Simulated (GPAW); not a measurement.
# Cu3Pd (P4/mmm) in GPAW: convergence with convergence criteria

Aim: find how far convergence criteria must go before the results for Cu3Pd settle, at PBE. This setting moves, with any that are tied to it; all else stays.

All numbers are computed with GPAW 26.7.0; they aren't measurements. Logs are shortened: lines on timing, memory, paths and dates and some standing lists are left out, and cuts for length are marked. The log counts tension as positive stress, the text compression.

## Step 1: The structure

It takes space group P4/mmm (No. 123, tetragonal). The conventional cell has a = 3.697 Å, b = 3.697 Å, c = 3.659 Å, α = 90.00°, β = 90.00°, γ = 90.00°. Pd (site symmetry 4/mmm) has 12 Cu at 2.60 to 2.61 Å as nearest neighbours. Around Cu (site symmetry 4/mmm) lie 8 Cu at 2.60 Å and 4 Pd at 2.61 Å. Cu (site symmetry mmm) is surrounded by 4 Pd at 2.60 Å and 8 Cu at 2.60 to 2.61 Å.

## Step 2: With convergence criteria density=0.001 energy=0.01 eigenstates=0.0001

Contents of run.py:

```python
from ase import Atoms
from ase.dft.bandgap import bandgap
from ase.io import write
from ase.units import GPa
from gpaw import GPAW, PW

atoms = Atoms(['Pd', 'Cu', 'Cu', 'Cu'],
              cell=[[3.697, 0.0, 0.0],
                    [0.0, 3.697, 0.0],
                    [0.0, 0.0, 3.659]],
              scaled_positions=[[0.0, 0.0, 0.0],
                                [0.5, 0.5, 0.0],
                                [0.5, 0.0, 0.5],
                                [0.0, 0.5, 0.5]],
              pbc=True)

calc = GPAW(mode=PW(600),
            xc='PBE',
            kpts={'size': (5, 5, 5), 'gamma': True},
            occupations={'name': 'fermi-dirac', 'width': 0.05},
            nbands=45,
            convergence={'density': 0.001, 'energy': 0.01, 'eigenstates': 0.0001},
            maxiter=100,
            txt='gpaw.txt')
atoms.calc = calc
energy = atoms.get_potential_energy()
forces = atoms.get_forces()
stress = atoms.get_stress()
calc.write('gs.gpw')
write('result.traj', atoms)
print(f'Energy: {energy:.6f} eV')
print('Forces (eV/A):')
print(forces.round(4))
print('Stress (GPa):', (stress / GPa).round(3))
print('Fermi level:', round(calc.get_fermi_level(), 4), 'eV')
print(f'Gap: {bandgap(calc)[0]:.4f} eV, direct: {bandgap(calc, direct=True)[0]:.4f} eV')
```

Potentials or basis: GPAW PAW data sets (gpaw-data 1.2.1), pw.

The run is started by

```console
$ OMP_NUM_THREADS=1 python run.py
```

Run time: 28 s. Hardware: 1 thread of Arm Neoverse V1, shared host; peak memory 0.17 GiB.

Results:

| Property | Result |
| --- | --- |
| Free energy | -15.3000 eV |
| Pressure | 5.5 GPa |
| Band gap on the k mesh | none (metal or under the smearing width) |

## Step 3: With convergence criteria default

run.py, as its differences from that of step 2:

```diff
@@ -21,3 +21,2 @@
             nbands=45,
-            convergence={'density': 0.001, 'energy': 0.01, 'eigenstates': 0.0001},
             maxiter=100,
```

Potentials or basis: GPAW PAW data sets (gpaw-data 1.2.1), pw.

The run is started by

```console
$ OMP_NUM_THREADS=1 python run.py
```

It took 34 s on 1 thread of Arm Neoverse V1, shared host; peak memory 0.17 GiB.

Results (log left out):

```yaml
Free_energy: -15.3000 eV
Pressure: 5.8 GPa
Band_gap_on_the_k_mesh: none (metal or under the smearing width)
```

## Step 4: With convergence criteria density=1e-05 energy=1e-05

run.py, as its differences from that of step 3:

```diff
@@ -21,2 +21,3 @@
             nbands=45,
+            convergence={'density': 1e-05, 'energy': 1e-05},
             maxiter=100,
```

The run is started by

```console
$ OMP_NUM_THREADS=1 python run.py
```

Wall time 38 s (1 thread of Arm Neoverse V1, shared host); peak memory 0.17 GiB.

It converged, with:

- Free energy: -15.3000 eV
- Pressure: 5.9 GPa
- Band gap on the k mesh: none (metal or under the smearing width)

## Step 5: With convergence criteria density=1e-05 forces=0.0001

run.py, as its differences from that of step 4:

```diff
@@ -21,3 +21,3 @@
             nbands=45,
-            convergence={'density': 1e-05, 'energy': 1e-05},
+            convergence={'density': 1e-05, 'forces': 0.0001},
             maxiter=100,
```

The run is started by

```console
$ OMP_NUM_THREADS=1 python run.py
```

Wall time 39 s (1 thread of Arm Neoverse V1, shared host); peak memory 0.17 GiB.

Results (log left out):

| Quantity | Value |
| --- | --- |
| Free energy | -15.3000 eV |
| Pressure | 5.9 GPa |
| Band gap on the k mesh | none (metal or under the smearing width) |

## Step 6: With convergence criteria density=1e-06 energy=1e-06 eigenstates=1e-10

run.py, as its differences from that of step 5:

```diff
@@ -21,3 +21,3 @@
             nbands=45,
-            convergence={'density': 1e-05, 'forces': 0.0001},
+            convergence={'density': 1e-06, 'energy': 1e-06, 'eigenstates': 1e-10},
             maxiter=100,
```

Potentials or basis: GPAW PAW data sets (gpaw-data 1.2.1), pw.

The run is started by

```console
$ OMP_NUM_THREADS=1 python run.py
```

gpaw.txt:

```text
__  _  _
 | _ |_)|_||  |
 |__||  | ||/\| - 26.7.0

Input parameters:
  mode=PW(ecut=600.0),
  convergence={'density': 1e-06, 'energy': 1e-06, 'eigenstates': 1e-10},
  kpts=MonkhorstPack(size=(5, 5, 5), gamma=True),
  maxiter=100,
  nbands=45,
  occupations=Occupations(name='fermi-dirac', width=0.05),
  xc=XC(name='PBE')

Diagonalizing LCAO Hamiltonian
Converting LCAO to pw mode
   .--------.
  /|        |
 * |        |
 |Cu        |
 | .-Cu-----.
 |/    Cu  /
 Pd-------*

Atoms  # Å, Bohr magnetons
|   | symbol |        x |        y |        z |    initial magnetic moments |
|---|--------|----------|----------|----------|-----------------------------|
| 0 |     Pd | 0.000000 | 0.000000 | 0.000000 | ( 0.0000,  0.0000,  0.0000) |
| 1 |     Cu | 1.848500 | 1.848500 | 0.000000 | ( 0.0000,  0.0000,  0.0000) |
| 2 |     Cu | 1.848500 | 0.000000 | 1.829500 | ( 0.0000,  0.0000,  0.0000) |
| 3 |     Cu | 0.000000 | 1.848500 | 1.829500 | ( 0.0000,  0.0000,  0.0000) |

Unit cell  # Å
| periodic |        x |        y |        z |  lengths |    angles |
|----------|----------|----------|----------|----------|-----------|
|      yes | 3.697000 | 0.000000 | 0.000000 | 3.697000 | 90.000000 |
|      yes | 0.000000 | 3.697000 | 0.000000 | 3.697000 | 90.000000 |
|      yes | 0.000000 | 0.000000 | 3.659000 | 3.659000 | 90.000000 |

Number of symmetries: 16
Symmetry operations  # r_c * U_cc + t_c -> r_c
|    | kind |            matrix            |
|----|------|------------------------------|
|  0 |  E   |  1, 0, 0,  0, 1, 0,  0, 0, 1 |
|  1 |  σ   |  1, 0, 0,  0, 1, 0,  0, 0,-1 |
|  2 |  σ   |  1, 0, 0,  0,-1, 0,  0, 0, 1 |
|  3 |  C2  |  1, 0, 0,  0,-1, 0,  0, 0,-1 |
|  4 |  σ   |  0, 1, 0,  1, 0, 0,  0, 0, 1 |
|  5 |  C2  |  0, 1, 0,  1, 0, 0,  0, 0,-1 |
|  6 |  C4  |  0, 1, 0, -1, 0, 0,  0, 0, 1 |
|  7 |  S4  |  0, 1, 0, -1, 0, 0,  0, 0,-1 |
|  8 |  C4  |  0,-1, 0,  1, 0, 0,  0, 0, 1 |
|  9 |  S4  |  0,-1, 0,  1, 0, 0,  0, 0,-1 |
| 10 |  σ   |  0,-1, 0, -1, 0, 0,  0, 0, 1 |
| 11 |  C2  |  0,-1, 0, -1, 0, 0,  0, 0,-1 |
| 12 |  σ   | -1, 0, 0,  0, 1, 0,  0, 0, 1 |
| 13 |  C2  | -1, 0, 0,  0, 1, 0,  0, 0,-1 |
| 14 |  C2  | -1, 0, 0,  0,-1, 0,  0, 0, 1 |
| 15 |  i   | -1, 0, 0,  0,-1, 0,  0, 0,-1 |

BZ-sampling:
  Number of BZ points: 125
  Number of IBZ points: 18

  Monkhorst-Pack size: [5, 5, 5]
  Monkhorst-Pack shift: [0, 0, 0]

K-points  # in reciprocal-cell coordinates
|     |                                coordinates |     weight |
|-----|--------------------------------------------|------------|
|   0 | (  0.00000000,   0.00000000,   0.00000000) | 0.00800000 |
|   1 | (  0.00000000,   0.00000000,   0.20000000) | 0.01600000 |
|   2 | (  0.00000000,   0.00000000,   0.40000000) | 0.01600000 |
|   3 | (  0.20000000,   0.00000000,   0.00000000) | 0.03200000 |
|   4 | (  0.20000000,   0.00000000,   0.20000000) | 0.06400000 |
|   5 | (  0.20000000,   0.00000000,   0.40000000) | 0.06400000 |
|   6 | (  0.20000000,   0.20000000,   0.00000000) | 0.03200000 |
|   7 | (  0.20000000,   0.20000000,   0.20000000) | 0.06400000 |
|   8 | (  0.20000000,   0.20000000,   0.40000000) | 0.06400000 |
|   9 | (  0.40000000,   0.00000000,   0.00000000) | 0.03200000 |
| ... |                                            |            |
|  17 | (  0.40000000,   0.40000000,   0.40000000) | 0.06400000 |

Plane wave coefficients: 1703
Cutoff: 600.0 eV

Spin-components: 1 (collinear spins)
Bands:           45
Projectors:      24
Spin-degeneracy: 2
Datatype:        complex128

Parallelization:
  kpt:    1
  domain: 1
  band:   1

Density:
  Valence electrons: 49.0
  Components: 1
  Grid points: [21 21 21]
  Charge: 0.0  # |e|

Potential:
  Grid points: [21 21 21]

species:
  Pd:
    name:    Palladium
    Z:       46.0
    valence: 16
    core:    30
    charge:  0.0  # [|e|]
    compensation charges:
      type: gauss
      rc: 0.38  # [Å]
      lmax: 2
    cutoffs:
      filter: 2.38  # [Å]
      core: 2.28  # [Å]
    projectors
    | kind |    occ | energy [eV] | rcut [Å] |
    |------|--------|-------------|----------|
    |   5s |  0.000 |      -3.315 |    1.228 |
    |   4p |  6.000 |     -51.209 |    1.360 |
    |   5p |  0.000 |      -0.314 |    1.360 |
    |   4d | 10.000 |      -4.047 |    1.228 |
    |    s |        |      23.896 |    1.228 |
    |    d |        |      23.165 |    1.228 |

    Using partial waves for Pd as LCAO basis

  Cu:
    name:    Copper
    Z:       29.0
    valence: 11
    core:    18
    charge:  0.0  # [|e|]
    compensation charges:
      type: gauss
      rc: 0.33  # [Å]
      lmax: 2
    cutoffs:
      filter: 2.06  # [Å]
      core: 2.43  # [Å]
    projectors
    | kind |    occ | energy [eV] | rcut [Å] |
    |------|--------|-------------|----------|
    |   4s |  1.000 |      -4.609 |    1.164 |
    |   4p |  0.000 |      -0.698 |    1.164 |
    |   3d | 10.000 |      -5.039 |    1.058 |
    |    s |        |      22.603 |    1.164 |
    |    p |        |      26.513 |    1.164 |
    |    d |        |      22.172 |    1.058 |

    Using partial waves for Cu as LCAO basis

Reference energy: -272291.846241  # eV

eigensolver:
  PPCG
  Converge bands: occupied
  niter=2

density mixing:
  MSR1-Mixer
  Pratt-step length: 0.05
  Maximum mixing coefficient: 0.75
  Old densities: 10
  SVD Regularization: 0.005
  Good broyden scale: 1.0
  Trust region scale: 1.0
  Backstep threshold: 4.0
  History deletion threshold: 6.0
  Fourier metric: weight=20.0, sigma=0.015

occupation numbers:
  Fermi-Dirac:
    width: 0.0500  # eV

poisson solver:
  ecut: 4800.0  # eV

xc functional:
  name: PBE with 2 nearest neighbor stencil

convergence criteria:
- Maximum integral of absolute [dens]ity change: 1e-06 electrons / valence electron
- Maximum [total energy] change in last 3 cyles: 1e-06 eV / valence electron
- Maximum integral of absolute [eigenst]ate change: 1e-10 eV^2 / valence electron
maximum number of iterations: 100

SCF iterations
|iter     | |      energy | eigst |  dens |
|---------|-|-------------|-------|-------|
|iter:   1| |  -18.955082 | +0.32 |       |
|iter:   2| |  -17.928217 | -1.81 | -0.95 |
|iter:   3| |  -18.649869 | -0.94 | -1.00 |
|iter:   4| |  -15.545766 | -1.58 | -1.15 |
|iter:   5| |  -15.326307 | -2.45 | -1.67 |
|iter:   6| |  -15.304946 | -3.70 | -2.07 |
|iter:   7| |  -15.296061 | -3.87 | -2.26 |
|iter:   8| |  -15.294169 | -4.63 | -2.73 |
|iter:   9| |  -15.294103 | -5.41 | -3.15 |
|iter:  10| |  -15.294083 | -6.08 | -3.60 |
|iter:  11| |  -15.294084c| -7.49 | -4.24 |
|iter:  12| |  -15.294083c| -7.80 | -4.46 |
|iter:  13| |  -15.294083c| -9.59 | -5.95 |
|iter:  14| |  -15.294083c|-10.40c| -5.83 |
|iter:  15| |  -15.294083c|-11.06c| -6.94c|

Converged in 15 steps
Energy contributions relative to reference atoms: (reference = -272291.846241)

Energy contributions:
  Kinetic:         -30.859259
  Coulomb:          19.430024
  Zero:             -0.004843
  External:          0.000000
  Xc:               -3.854114
  Entropy:          -0.011782
  Spinorbit:         0.000000
  ----------------------------
  Free energy:     -15.299974
  Extrapolated:    -15.294083

dipole moment: (-19.005999, -19.005999, -18.811017)  # |e|*Ang

Fermi level: 8.566
Eigenvalues  # (at kpt = [0.000, 0.000, 0.000])
| band index |      eig [eV] | occ [0-2] |
|------------|---------------|-----------|
|          0 |       -41.553 |     2.000 |
|        ... |               |           |
|         16 |         7.182 |     2.000 |
|         17 |         7.193 |     2.000 |
|         18 |         7.193 |     2.000 |
|         19 |         7.548 |     2.000 |
|         20 |         7.558 |     2.000 |
|         21 |         7.961 |     2.000 |
[... 8 lines left out ...]
|         30 |        20.561 |     0.000 |
|         31 |        20.561 |     0.000 |
|        ... |               |           |
|         44 |        33.573 |     0.000 |

No gap
No difference between direct/indirect transitions

Forces  # eV/Ang
|        x |        y |       z |
|----------|----------|---------|
| -0.00000 |  0.00000 | 0.00000 |  # Pd   0
| -0.00000 |  0.00000 | 0.00000 |  # Cu   1
| -0.00000 | -0.00000 | 0.00000 |  # Cu   2
| -0.00000 | -0.00000 | 0.00000 |  # Cu   3

Stress tensor  # eV/Ang^3
|         x |         y |         z |
|-----------|-----------|-----------|
| -0.036380 |  0.000000 |  0.000000 |
|  0.000000 | -0.036380 |  0.000000 |
|  0.000000 |  0.000000 | -0.036891 |

# Writing to gs.gpw (mode='')
```

Wall time 43 s (1 thread of Arm Neoverse V1, shared host); peak memory 0.18 GiB.

Results:

| Quantity | Value |
| --- | --- |
| Free energy | -15.3000 eV |
| Pressure | 5.9 GPa |
| Band gap on the k mesh | none (metal or under the smearing width) |

## Step 7: Summary

| convergence criteria | energy less the tightest run, at zero smearing (meV/atom) | pressure (GPa) | SCF cycles | CPU time (s) | peak memory (GiB) |
| --- | --- | --- | --- | --- | --- |
| density=0.001 energy=0.01 eigenstates=0.0001 | 0.00 | 5.51 | 9 | 28 | 0.17 |
| default | 0.00 | 5.82 | 11 | 34 | 0.17 |
| density=1e-05 energy=1e-05 | 0.00 | 5.85 | 13 | 38 | 0.17 |
| density=1e-05 forces=0.0001 | 0.00 | 5.86 | 14 | 39 | 0.17 |
| density=1e-06 energy=1e-06 eigenstates=1e-10 | 0.00 | 5.86 | 15 | 43 | 0.18 |

Against the tightest run, the energy stays within 1 meV/atom from density=0.001 energy=0.01 eigenstates=0.0001 on; the pressure stays within 0.1 GPa from default on. The tightest run that finished is the yardstick and may itself not be fully converged.

Caveats: with these Cu and Au data sets, volumes or pressures lay over 1.5 % or 2 GPa off other programs in two to four cells of ten.
